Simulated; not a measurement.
**Band structure of TlSe**

```
Tl Se
1.0
     3.75265    0.00000    0.00000
     0.00000    3.75265    0.00000
     0.00000    0.00000    3.75265
Tl Se
1 1
Direct
  0.50000 0.50000 0.50000
  0.00000 0.00000 0.00000
```

Atom numbers follow the list: Tl1, Se2.

Structure from Materials Project entry mp-10647 (possibly hypothetical), not relaxed further.

Spin–orbit coupling is left out, though it moves levels of the heavy atoms by tenths of an eV or more.

Level of theory: DFT, PBE, all-electron LAPW, scalar-relativistic.

Settings: a Γ-centred 9×9×9 k mesh, Fermi–Dirac smearing of 0.08 eV, basis error target 0.25 meV/atom, no spin polarisation.

Points in fractions of the reciprocal vectors of this cell: Γ (0, 0, 0), X (0, 0.5, 0), M (0.5, 0.5, 0), R (0.5, 0.5, 0.5). The path joins them by straight lines in the order Γ–X–M–Γ–R–X–R–M; legs that retrace an earlier one aren't tabulated. Energies are in eV from the Fermi level.

(1) List the levels at M between -14 and 8 eV.

(2) List the levels at X between -14 and 8 eV.

(3) List the levels at Γ between -14 and 8 eV.

(4) What is the band gap?

## Answers

(1) -12.10, -10.64, -10.55 (×2), -10.37, -10.05, -4.31, -3.67 (×2), 0.16, 5.72 (×2), 7.78 (×2).

(2) -12.10, -10.74, -10.58 (×2), -10.57, -10.46, -6.68, 0.04 (×2), 1.14, 1.79, 5.50 (×2), 7.11.

(3) -12.86, -10.76 (×2), -10.47 (×3), -4.51, -1.00 (×3), 6.28 (×2).

(4) none: with an odd electron count and no spin polarisation the bands can't all be full, a metal in this set-up (spin order or a larger cell could open a gap).

Time and hardware: the run behind this (2 atoms in its input) needed 21 s of wall time on one thread (processor not recorded). The program was a development build.
